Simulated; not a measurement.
AgI:

```xyz
2
Lattice="3.8550 0.0000 0.0000 0.0000 3.8550 0.0000 0.0000 0.0000 3.8550" Properties=species:S:1:pos:R:3 pbc="T T T"
I     1.9275    1.9275    1.9275
Ag    0.0000    0.0000    0.0000
```

Measurements of this composition are mostly on another form, of space group No. 229.

Base run:

- Program: an electronic-structure code
- Functional: HSE06 form with a typed share of exact exchange
- Potentials or basis: built-in PAW
- Cutoff: 420 eV (not typed: the program's choice for these potentials)
- k mesh: 4 × 4 × 4
- Occupations: fermi-dirac, width 0.05 eV
- Spin: no spin polarisation

Its results: band gap on the k mesh 0.43 eV, indirect (least direct gap 0.96 eV); pressure 0.6 GPa.

**Question.** The run is repeated on the same cell with these changes: screening (1/å) from 0.6 to 0.2. What comes out?

**Answer.** Band gap on the k mesh 1.02 eV, indirect (least direct gap 1.53 eV); pressure 0.4 GPa.

Caveats: spin-orbit coupling is left out, which moves the levels of the heavy elements; the PAW data sets come from PBE, with cores solved anew for the run's functional, which leaves a small shift of forces and pressure; the thresholds are loose for stress.

A k mesh can miss the band edges.

Of two timed runs behind this (inputs of 2 atoms), the shorter took 8 s of wall time and the longer 8.2 s, on 2 threads of Intel Xeon 6975P-C (Granite Rapids). Launch command: `dft run input.yaml --threads 2 --pin off --max-ram 5632MiB --backend cpu --events-out ev --progress --plain --runs-dir out`. The hosts were shared, so the times are rough. The program was a development build.
